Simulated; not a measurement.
Ag: strain energy, fitted

Ag, Im-3m, a = 3.269 Å. This isn't the element's structure at ambient conditions. The program: r2SCAN, PAW, 500 eV, Γ-centred 16×16×16 mesh on 2 atoms, Gaussian smearing 0.10 eV; no spin polarisation. Series: equal strain along all axes, cell held, atoms fixed by symmetry; x is the strain in per cent. y is the free energy over the unstrained cell, V0 = 17.459 Å³/atom.

```tsv
x (%)	y (meV/atom)
-4.5	?
-3.0	48.35
-1.5	10.71
0.0	0.00
1.5	11.28
3.0	40.37
4.5	83.72
```

Fit y = c2 x² + c3 x³ to the other rows, turn c2 into a modulus, and predict the missing energy.

Least squares on the rows shown. y = 4.8885 x² − 0.16405 x³. In eV per unit strain² c2 is 48.88; the stiffness is B for this strain (E = 9/2 B V0 ε², shape held): 2 × 48.88 × 160.2 / (9 × 17.459) = 100 GPa. The unstrained cell keeps some stress along the strain, worth a slope of 0.69 meV/atom per %, which the form leaves out. At x = -4.5 the fit asked for gives 113.94 meV/atom. The run gave 119.01 meV/atom, so the fit is 5.07 meV/atom too low, 4.3 % of the span of the series, against an rms of 0.66 meV/atom on the fitted rows. The row lies outside the fitted range. With a term in x⁴ added, a fit to the same known rows predicts 110.39 meV/atom, further off still.

Cost: 7 runs of about 0.97 core-minutes in all, on Intel Xeon Platinum 8488C (Sapphire Rapids) (shared hosts).